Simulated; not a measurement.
O-17 fingerprints of the forms of ZrO2

All values are calculated (DFT, PBE, plane waves and PAW, scalar-relativistic, 420 eV cutoff), not measured. Q(O-17) = -25.58 mb, I = 5/2. The cells come from the Materials Project (computed, not necessarily observed phases), with the atoms as given or relaxed (PBE, cell held). Calculated pressures reach 4 GPa in size in them. Spin–orbit coupling is left out.

Task: A calculated O-17 parameter set reads: |C_Q| = 0.685 MHz, η = 0.74 (share 50 %); |C_Q| = 0.686 MHz, η = 0.68 (share 50 %). Which structure does it belong to?
A. Pbca, 24 atoms in the cell run; O sites: (1) 3 Zr at 2.06–2.15 Å. (2) 4 Zr at 2.19–2.23 Å.
B. Pca2_1, 12 atoms in the cell run; O sites: (1) 4 Zr at 2.13–2.27 Å. (2) 3 Zr at 2.04–2.16 Å; also 1 Zr at 3.25 Å.
C. P2_1/c, 12 atoms in the cell run; O sites: (1) 3 Zr at 2.05–2.17 Å. (2) 4 Zr at 2.16–2.26 Å.

Result: C. ZrO2 in P2_1/c gives |C_Q| = 0.685 MHz, η = 0.74 (share 50 %); |C_Q| = 0.686 MHz, η = 0.68 (share 50 %); there O has 4 Zr at 2.16–2.26 Å or 3 Zr at 2.05–2.17 Å. ZrO2 in Pca2_1 gives |C_Q| = 1.23 MHz, η = 0.14 (share 50 %); |C_Q| = 1.53 MHz, η = 0.61 (share 50 %); there O has 4 Zr at 2.13–2.27 Å or 3 Zr at 2.04–2.16 Å; also 1 Zr at 3.25 Å. ZrO2 in Pbca gives |C_Q| = 0.724 MHz, η = 0.93 (share 50 %); |C_Q| = 0.908 MHz, η = 0.18 (share 50 %); there O has 3 Zr at 2.06–2.15 Å or 4 Zr at 2.19–2.23 Å.

Time and hardware: 3 timed runs behind this (inputs of 12 to 24 atoms) took 21 to 56 s of wall time each, on one thread of AMD EPYC 9R45 (Zen 5) or Arm Neoverse V1. Launch command of the longest: `dft run input.yaml --threads 1 --pin off --max-ram 3072MiB --backend cpu --events-out ev --progress --plain --runs-dir out`. The hosts were shared, so the times are rough. The program was a development build.
